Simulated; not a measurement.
**TaNi3 under changes of volume**

One of the cells (12.259 Å³/atom); the others are scaled copies at fixed shape and fractional positions:

```
Ta Ni
1.0
    -1.81350    1.81350    3.72750
     1.81350   -1.81350    3.72750
     1.81350    1.81350   -3.72750
Ta Ni
1 3
Cartesian
  0.0000 0.0000 0.0000
  0.0000 0.0000 3.7275
  1.8135 0.0000 1.8638
  0.0000 1.8135 1.8638
```

```yaml
Program: an electronic-structure code
Functional: LDA
Potentials_or_basis: built-in PAW
Cutoff: "420 eV (not typed: the program's choice for these potentials)"
k_mesh: 10 × 10 × 10
Occupations: fermi-dirac, width 0.05 eV
Spin: collinear spin, ferromagnetic start
Starting_moments: "[0.0, 1.0, 1.0, 1.0] μB"
```

```csv
volume (Å³/atom),energy over the lowest point (meV/atom),pressure (GPa)
11.523,0.00,0.9
11.769,2.80,-4.5
12.014,13.42,-9.3
12.259,30.98,-13.6
12.504,?,?
12.749,83.96,-20.7
12.994,118.07,-23.7
```

Problem. What does the run at 12.504 Å³/atom give?

Solution. Energy over the lowest point 54.73 meV/atom; pressure -17.4 GPa.

Worked out: A Birch-Murnaghan fit of order 3 (a polynomial in V^(-2/3)) to the other rows has its minimum at 11.56 Å³/atom with B0 = V·E''(V) = 266 GPa and B' = 4.6 at fixed shape and positions, which overstates the stiffness. It gives 54.72 meV/atom at 12.504 Å³/atom, against the run's 54.73, and -dE/dV = -17.4 GPa, against -17.4.

Energies are extrapolated to zero smearing.

Caveats: the PAW data sets come from PBE, with cores solved anew for the run's functional, which leaves a small shift of forces and pressure; the starting moments weren't kept.

Run times: 7 timed runs behind this (LDA single point; inputs of 4 atoms) took 15 to 21 s of wall time each (median 17 s), on 2 threads of Arm Neoverse V2. Launch command: `dft run input.yaml --threads 2 --pin off --max-ram 5632MiB --backend cpu --events-out ev --progress --plain --runs-dir out`. The hosts were shared with other jobs. The program was a development build.
